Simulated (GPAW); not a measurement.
Ag:

```
Ag
1.0
     2.93000    0.00000    0.00000
    -1.46500    2.53745    0.00000
     0.00000    0.00000    4.79000
Ag
2
Cartesian
  1.4650 0.8458 3.5925
  0.0000 1.6916 1.1975
```

This isn't the form of Ag at room conditions, which is fcc.

```yaml
Program: GPAW 26.7.0
Task: relaxation of cell and atoms
Functional: PBEsol
Potentials_or_basis: PAW data sets generated in the run's folder for this functional
Cutoff: 600 eV
Basis: pw
k_mesh: 8 × 8 × 4
Occupations: fermi-dirac, width 0.05 eV
Spin: no spin polarisation
```

At the start: pressure -5.9 GPa; volume 17.81 Å³/atom.

Question: How do energy, volume and symmetry change on relaxing?

Answer: Over 6 steps the energy falls by 21.2 meV/atom and the volume is 16.77 Å³/atom (-5.8 %); space group P6_3/mmc (No. 194, to 0.05 Å).

The path:
```tsv
step	energy change (eV)	largest force (eV/Å)	pressure (GPa)	volume (Å³)
1	0.0000	0.0000	-5.93	35.61
2	-0.0168	0.0000	-4.73	35.11
3	-0.0412	0.0000	0.73	33.32
4	-0.0418	0.0000	0.00	33.53
5	-0.0419	0.0000	-0.01	33.53
6	-0.0424	0.0000	-0.01	33.53
```

Final structure:
```
CELL_PARAMETERS angstrom
2.88726 0.00000 0.00000
-1.44363 2.50044 0.00000
0.00000 0.00000 4.64445
ATOMIC_POSITIONS crystal
Ag 0.66667 0.33333 0.75000
Ag 0.33333 0.66667 0.25000
```

Caveat: the real-space grid changes only in steps as the cell moves.

Cost: the PBEsol cell relaxation behind this (2 atoms in its input) took 2.3 min (wall time) on one thread of Arm Neoverse V1. The host was shared with other jobs.
